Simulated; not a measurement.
The system is PbS (Galena).

```
Pb S
1.0
     0.00000    2.96575    2.96575
     2.96575    0.00000    2.96575
     2.96575    2.96575    0.00000
Pb S
1 1
Cartesian
  0.0000 0.0000 0.0000
  2.9657 2.9657 2.9657
```

```yaml
Program: an electronic-structure code
Task: relaxation of cell and atoms
Functional: RPBE
Dispersion: D3(BJ)
Potentials_or_basis: all-electron LAPW, scalar-relativistic
Basis_error_allowed: 0.001 eV/atom
k_mesh: 8 × 8 × 8
Occupations: fermi-dirac, width 0.05 eV
Spin: no spin polarisation
```

At the start: volume 26.09 Å³/atom.

Problem. Where does the relaxation end?

Solution. Over 6 steps the energy falls by 168.3 meV/atom and the volume is 21.74 Å³/atom (-16.7 %); space group Fm-3m (No. 225, to 0.05 Å).

Step by step:
| step | energy change (eV) | largest force (eV/Å) | volume (Å³) |
| --- | --- | --- | --- |
| 1 | 0.0000 | 0.0000 | 52.17 |
| 2 | -0.3245 | 0.0000 | 44.91 |
| 3 | -0.3348 | 0.0000 | 42.93 |
| 4 | -0.3366 | 0.0000 | 43.50 |
| 5 | -0.3366 | 0.0000 | 43.47 |
| 6 | -0.3366 | 0.0000 | 43.47 |

Final structure:
```
Pb S
1.0
     0.00000    2.79083    2.79083
     2.79083    0.00000    2.79083
     2.79083    2.79083    0.00000
Pb S
1 1
Direct
  0.00000 0.00000 0.00000
  0.50000 0.50000 0.50000
```

Caveat: the volume moved by over 15 %; the volume moved by -17 % from the deposited cell, more than functionals usually miss.

The RPBE+D3(BJ) cell relaxation behind this (2 atoms in its input) took 26 s on one thread of Arm Neoverse V1, with a peak memory of 0.3 GiB. Command: `dft run input.yaml --threads 1 --pin off --max-ram 3072MiB --backend cpu --events-out ev --progress --plain --runs-dir out`. The host was shared, and the program was a development build.
